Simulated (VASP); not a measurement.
Input of a VASP 6.6.1 run:

Contents of POSCAR:

```
LiBr
1.0
    0.0000000000      2.7506500000      2.7506500000
    2.7506500000      0.0000000000      2.7506500000
    2.7506500000      2.7506500000      0.0000000000
Br Li
1 1
Direct
    0.5000000000      0.5000000000      0.5000000000
    0.0000000000      0.0000000000      0.0000000000
```

INCAR.step1

```
SYSTEM = LiBr
  ALGO = Normal
  EDIFF = 1E-8
  ENCUT = 450
  GGA = PE
  ISMEAR = 0
  LASPH = .TRUE.
  LCHARG = .FALSE.
  LREAL = .FALSE.
  LWAVE = .TRUE.
  NELM = 60
  PREC = Accurate
  SIGMA = 0.01
```

File INCAR.step2:

```
SYSTEM = LiBr
  ALGO = Exact
  EDIFF = 1E-8
  ENCUT = 450
  GGA = PE
  ISMEAR = 0
  ISTART = 1
  LASPH = .TRUE.
  LCHARG = .FALSE.
  LOPTICS = .TRUE.
  LREAL = .FALSE.
  LWAVE = .TRUE.
  NBANDS = 261
  NELM = 1
  PREC = Accurate
  SIGMA = 0.01
```

File INCAR.step3:

```
SYSTEM = LiBr
  ALGO = EVGW0
  EDIFF = 1E-8
  ENCUT = 450
  ENCUTGW = 150
  GGA = PE
  ISMEAR = 0
  ISTART = 1
  LASPH = .TRUE.
  LCHARG = .FALSE.
  LREAL = .FALSE.
  LWAVE = .FALSE.
  NBANDS = 261
  NBANDSGW = 12
  NELMGW = 4
  NOMEGA = 64
  PREC = Accurate
  PRECFOCK = Fast
  SIGMA = 0.01
```

Contents of KPOINTS:

```
k-points
0
G
  5 5 5
  0 0 0
```

Potentials or basis: VASP PAW PBE potentials, release 64 (Br_GW, Li_GW).

The run is started by

```bash
$ cat potpaw_PBE.64/Br_GW/POTCAR potpaw_PBE.64/Li_GW/POTCAR > POTCAR
$ cp INCAR.step1 INCAR
$ mpirun -np 1 vasp_std > vasp.out
$ cp INCAR.step2 INCAR
$ mpirun -np 1 vasp_std > vasp.out
$ cp INCAR.step3 INCAR
$ mpirun -np 1 vasp_std > vasp.out
```

Q: What does it give for the quasiparticle gap?

A: 7.60 eV.

Q: Estimate the least direct quasiparticle gap.

A: 7.60 eV.

Q: Estimate the band gap on the k mesh, mean-field level.

A: 4.91 eV, direct.

Quasiparticle gap after each update of the energies (eV): 7.21, 7.55, 7.60, 7.60

Caveat: bands, screening cutoff and mesh are small and nothing is extrapolated, so the quasiparticle values aren't converged.

Cost: the VASP run behind this (2 atoms in its input) took 13 min (wall time) on one MPI rank of Intel Xeon Platinum 8559C (Emerald Rapids). The host was shared, so the time is rough.
